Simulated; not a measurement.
Input and command of a calculation (plane waves; scalar-relativistic PAW potentials unless the input names others):

```yaml
crystal:
  lattice:
    - [6.2193226182, -3.5328552838, -0.9163353287]
    - [6.2193226182, 3.5328552838, -0.9163353287]
    - [-3.0703521898, 0.0, 6.36353026]
  atoms:
    - { symbol: Pb, position: [0.50002315, 0.50002315, 0.2504560518] }
    - { symbol: Pb, position: [0.4997259773, 0.9998683832, 0.2498260693] }
    - { symbol: Pb, position: [0.9998683832, 0.4997259773, 0.2498260693] }
    - { symbol: Pb, position: [0.997019569, 0.997019569, 0.2466877889] }
    - { symbol: Pb, position: [-2.315e-05, -2.315e-05, 0.7495439482] }
    - { symbol: Pb, position: [0.0002740227, 0.5001316168, 0.7501739307] }
    - { symbol: Pb, position: [0.5001316168, 0.0002740227, 0.7501739307] }
    - { symbol: Pb, position: [0.502980431, 0.502980431, 0.7533122111] }
    - { symbol: H, position: [0.25, 0.25, 0.5] }
basis:
  ecutwfc: 420
kpoints:
  mp_grid: { grid: [1, 1, 1] }
hamiltonian:
  xc: pbe
scf:
  occupations: { method: gaussian, width: 0.1 }
  max_iter: 80
output:
  forces: true
  eigenvalues: true
  stress: true
```

```bash
dft run input.yaml --threads 2 --pin off --max-ram 5120MiB --backend cpu --events-out ev --progress --plain --runs-dir out
```

Abridged log:
```
Basis set: ecut = 420 eV, 5077 PW (Γ), exchange–correlation on 100×100×96 points (8 copies of the dense FFT grid, shifted against one another)
Bands: 68, of which v1, the nominal top of the filled ones, is band 57 counted from 1 (56 counted from 0)
Symmetry: 4 space group operations
k-points: 1
SCF iter   1: F=—  HF=-95277.498110 eV  |F-HF|=—  |Δ(HF+E_count)|=         —  Δρ=2.43e-2  dr2=2.34e0  ethr=1.77e-3  ⟨swp⟩=6.0  Hψ=242  notcnv=0  defer=1
SCF iter   2: F=—  HF=-95276.966643 eV  |F-HF|=—  |Δ(HF+E_count)|=   5.31e-1  Δρ=2.05e-2  dr2=1.87e0  ethr=1.77e-3  ⟨swp⟩=3.0  Hψ=94  notcnv=0  defer=1
SCF iter   3: F=—  HF=-95277.044223 eV  |F-HF|=—  |Δ(HF+E_count)|=   7.76e-2  Δρ=1.61e-2  dr2=1.08e0  ethr=1.66e-3  ⟨swp⟩=2.0  Hψ=80  notcnv=0  defer=1
SCF iter   4: F=—  HF=-95276.898247 eV  |F-HF|=—  |Δ(HF+E_count)|=   1.46e-1  Δρ=5.71e-3  dr2=1.39e-1  ethr=9.52e-4  ⟨swp⟩=2.0  Hψ=68  notcnv=0  defer=1
SCF iter   5: F=—  HF=-95277.099791 eV  |F-HF|=—  |Δ(HF+E_count)|=   2.02e-1  Δρ=2.97e-2  dr2=4.05e0  ethr=1.23e-4  ⟨swp⟩=2.0  Hψ=97  notcnv=0  defer=1  recentre
SCF iter   6: F=—  HF=-95276.954521 eV  |F-HF|=—  |Δ(HF+E_count)|=   1.45e-1  Δρ=2.01e-2  dr2=1.83e0  ethr=1.23e-4  ⟨swp⟩=1.0  Hψ=67  notcnv=0  defer=1
SCF iter   7: F=—  HF=-95276.886132 eV  |F-HF|=—  |Δ(HF+E_count)|=   6.84e-2  Δρ=3.15e-3  dr2=4.22e-2  ethr=1.23e-4  ⟨swp⟩=2.0  Hψ=75  notcnv=0  defer=1
SCF iter   8: F=—  HF=-95276.884754 eV  |F-HF|=—  |Δ(HF+E_count)|=   1.38e-3  Δρ=1.37e-3  dr2=8.37e-3  ethr=3.73e-5  ⟨swp⟩=1.0  Hψ=67  notcnv=0  defer=1
SCF iter   9: F=—  HF=-95276.886923 eV  |F-HF|=—  |Δ(HF+E_count)|=   2.17e-3  Δρ=3.57e-3  dr2=5.69e-2  ethr=7.41e-6  ⟨swp⟩=2.0  Hψ=68  notcnv=0  defer=1  recentre
SCF iter  10: F=—  HF=-95276.884397 eV  |F-HF|=—  |Δ(HF+E_count)|=   2.53e-3  Δρ=2.06e-4  dr2=1.46e-4  ethr=7.41e-6  ⟨swp⟩=2.0  Hψ=80  notcnv=0  defer=1
SCF iter  11: F=—  HF=-95276.884426 eV  |F-HF|=—  |Δ(HF+E_count)|=   2.83e-5  Δρ=4.42e-4  dr2=9.21e-4  ethr=1.29e-7  ⟨swp⟩=2.0  Hψ=68  notcnv=0  defer=1
SCF iter  12: F=—  HF=-95276.884408 eV  |F-HF|=—  |Δ(HF+E_count)|=   1.81e-5  Δρ=1.09e-5  dr2=7.55e-7  ethr=1.29e-7  ⟨swp⟩=2.0  Hψ=68  notcnv=0  defer=1
SCF iter  13: F=—  HF=-95276.884406 eV  |F-HF|=—  |Δ(HF+E_count)|=   1.36e-6  Δρ=3.49e-6  dr2=4.70e-8  ethr=8.85e-11  ⟨swp⟩=17.0  Hψ=380  notcnv=0
SCF iter  14: F=-95276.884406 eV  HF=-95276.884406 eV  |F-HF|=4.06e-9  |Δ(HF+E_count)|=   5.54e-9  Δρ=1.60e-6  dr2=8.12e-9  ethr=4.16e-11  ⟨swp⟩=2.0  Hψ=206  notcnv=0
SCF 1 converged in 14 iterations: F = -95276.884406 eV  dr2 = 8.12e-9
SCF converged after 14 iterations
Free energy (F): -95276.884406 eV
Harris-Foulkes:  -95276.884406 eV  (|F-HF|=4.06e-9)
Internal energy: -95276.725321 eV  (E = F + TS)
E sigma→0 (E₀):  -95276.804863 eV
Entropy (-TS):   -0.159086 eV (-17.676 meV/atom)
Fermi energy:    11.690969 eV
--- Forces (eV/Å), atoms counted from 1 ---
  atom   1  Pb     0.00111801     0.00000000    -0.00395074
  atom   2  Pb     0.06626345    -0.13388000    -0.11488652
  atom   3  Pb     0.06626345     0.13388000    -0.11488652
  atom   4  Pb    -0.26895286     0.00000000    -0.11751874
  atom   5  Pb    -0.00111801     0.00000000     0.00395074
  atom   6  Pb    -0.06626345     0.13388000     0.11488652
  atom   7  Pb    -0.06626345    -0.13388000     0.11488652
  atom   8  Pb     0.26895286     0.00000000     0.11751874
  atom   9  H      0.00000000     0.00000000     0.00000000
--- Stress (GPa, compression-positive) ---
       -4.086390       0.000000       3.009739
        0.000000      -9.175753       0.000000
        3.009739       0.000000      -7.452759
  P = ⅓ Tr σ = -6.9050 GPa (-69.050 kbar)
```

Task: What should be changed?

Result: The fault is one k-point for a small cell (kpoints.mp_grid.grid: [6, 6, 6] → [1, 1, 1], the first being the value of the sound run). Setting it back cures it. The run converged all the same, with an energy at zero smearing 1.2 eV/atom below the reference's, pressure -6.90 GPa, largest force 0.294 eV/Å, no gap on the mesh, so convergence alone doesn't show that an input is right. A reference run on usual settings, whose relaxation ended at this geometry, converged, and the end of its own relaxation has pressure 0.02 GPa, largest force 0.023 eV/Å, no gap on the mesh.

Time: 1.6 s on 2 threads of Arm Neoverse V1, with other jobs on the host, peak memory 0.37 GiB.